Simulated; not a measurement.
# NaSbSe2: do energies and stresses tell the same story?

These are results of DFT r2SCAN, scalar-relativistic, plane waves, PAW, not measurements.

Settings: cutoff 500 eV, Γ-centred mesh 10×10×8 on the computed 4-atom cell, Gaussian smearing of 0.10 eV; no spin polarisation.

Relaxed cell: P4/mmm, a = 4.153 Å, b = 4.153 Å, c = 5.654 Å, α = 90.00°, β = 90.00°, γ = 90.00°, 4 atoms in the primitive cell. Whether it is the stable form of this composition wasn't checked.

Energies at zero smearing and pressures from the stress tensor, at volumes with shape and atoms relaxed:
| V (Å³/atom) | E − E(first) (meV/atom) | P (GPa) |
| --- | --- | --- |
| 22.919 | 0.00 | 3.83 |
| 23.651 | -12.64 | 1.75 |
| 24.382 | -16.53 | 0.00 |
| 25.114 | -13.03 | -1.48 |
| 25.845 | -3.31 | -2.74 |

**Question.** Check P = −dE/dV between neighbouring volumes, and get the bulk modulus from the pressures alone.

**Answer.** With 1 eV/Å³ = 160.2 GPa:
```json
{"middle V (Å³/atom)": "23.285", "−ΔE/ΔV (GPa)": "2.768", "mean P (GPa)": "2.789"}
{"middle V (Å³/atom)": "24.016", "−ΔE/ΔV (GPa)": "0.853", "mean P (GPa)": "0.874"}
{"middle V (Å³/atom)": "24.748", "−ΔE/ΔV (GPa)": "-0.765", "mean P (GPa)": "-0.743"}
{"middle V (Å³/atom)": "25.479", "−ΔE/ΔV (GPa)": "-2.129", "mean P (GPa)": "-2.110"}
```

The two differ by 0.02 GPa at most. The mean of two end pressures misses the average over a step by about ΔV² P″/12, up to 0.03 GPa here; with that taken off 0.01 GPa remains. Around V = 24.382 Å³/atom, the two neighbours give B = −V ΔP/ΔV = 24.382 × 3.23 / 1.463 = 53.9 GPa, against B0 = 53.8 GPa from the Birch–Murnaghan fit of the energies.

Cost: 6 runs of about 14 core-minutes in all, on Arm Neoverse V2 (shared hosts).